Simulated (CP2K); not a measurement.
# InP in CP2K: convergence with eps default

Input of the first run (eps default 1.0E-6); the others differ in this setting and in those tied to it:

File inp_converge.inp:

```
&GLOBAL
  PROJECT inp_converge
  RUN_TYPE ENERGY_FORCE
  PRINT_LEVEL LOW
&END GLOBAL
&FORCE_EVAL
  METHOD QS
  STRESS_TENSOR ANALYTICAL
  &DFT
    BASIS_SET_FILE_NAME BASIS_MOLOPT
    POTENTIAL_FILE_NAME GTH_POTENTIALS
    &MGRID
      CUTOFF 450
      REL_CUTOFF 60
      NGRIDS 5
    &END MGRID
    &QS
      METHOD GPW
      EPS_DEFAULT 1.0E-6
    &END QS
    &KPOINTS
      SCHEME MONKHORST-PACK 6 6 6
      GAMMA_CENTERED T
      SYMMETRY T
      SYMMETRY_BACKEND SPGLIB
    &END KPOINTS
    &SCF
      SCF_GUESS ATOMIC
      EPS_SCF 1.0E-6
      MAX_SCF 100
      ADDED_MOS 10
      CHOLESKY OFF
      EPS_EIGVAL 1.0E-7
      &DIAGONALIZATION ON
        ALGORITHM STANDARD
      &END DIAGONALIZATION
      &MIXING ON
        METHOD BROYDEN_MIXING
        ALPHA 0.4
        BETA 1.5
        NBUFFER 8
      &END MIXING
      &SMEAR ON
        METHOD FERMI_DIRAC
        ELECTRONIC_TEMPERATURE [K] 300.557
      &END SMEAR
    &END SCF
    &XC
      &XC_FUNCTIONAL BLYP
      &END XC_FUNCTIONAL
    &END XC
    &PRINT
      &KPOINTS ON
      &END KPOINTS
      &MULLIKEN ON
      &END MULLIKEN
      &MO ON
        ENERGIES T
        OCCUPATION_NUMBERS T
        &EACH
          QS_SCF 0
        &END EACH
        ADD_LAST NUMERIC
      &END MO
    &END PRINT
  &END DFT
  &SUBSYS
    &CELL
      A 3.9157225948 0.0000000000 0.0000000000
      B 1.9578612974 3.3911152412 0.0000000000
      C 1.9578612974 1.1303717471 3.1971741105
      PERIODIC XYZ
    &END CELL
    &COORD
      In  0.0112929440 0.0084416162 0.0041851009
      P   3.9111490308 2.2953871275 1.6007931054
    &END COORD
    &KIND In
      BASIS_SET DZVP-MOLOPT-SR-GTH-q13
      POTENTIAL GTH-BLYP-q13
    &END KIND
    &KIND P
      BASIS_SET DZVP-MOLOPT-SR-GTH-q5
      POTENTIAL GTH-BLYP-q5
    &END KIND
    &PRINT
      &ATOMIC_COORDINATES ON
      &END ATOMIC_COORDINATES
      &CELL ON
      &END CELL
    &END PRINT
  &END SUBSYS
  &PRINT
    &FORCES ON
    &END FORCES
    &STRESS_TENSOR ON
    &END STRESS_TENSOR
  &END PRINT
&END FORCE_EVAL
```

Potentials or basis: GTH_POTENTIALS In GTH-BLYP-q13, P GTH-BLYP-q5; DZVP-MOLOPT-SR-GTH basis.

Launch:

```sh
$ OMP_NUM_THREADS=1 cp2k.psmp -i inp_converge.inp -o inp_converge.out
```

The cell isn't the ideal one: atoms moved at random, drawn with an rms of 0.02 Å.

The cell comes from a database or a generator and needn't be the stable form of this composition.

Hardware: 1 thread of Arm Neoverse V2, on a shared host.

| eps default | energy less the tightest run, at zero smearing (meV/atom) | SCF cycles | CPU time (s) | peak memory (GiB) |
| --- | --- | --- | --- | --- |
| 1.0E-6 | -0.12 | 14 | 16 | 0.27 |
| 1.0E-7 | 0.01 | 14 | 20 | 0.28 |
| 1.0E-8 | 0.00 | 14 | 25 | 0.28 |
| 1.0E-9 | 0.00 | 14 | 28 | 0.29 |
| 1.0E-10 | 0.00 | 14 | 33 | 0.29 |
| 1.0E-11 | 0.00 | 14 | 39 | 0.3 |
| 1.0E-12 | 0.00 | 14 | 45 | 0.31 |

Against the tightest run, the energy stays within 1 meV/atom from 1.0E-6 on. The tightest run that finished is the yardstick and may itself not be fully converged.
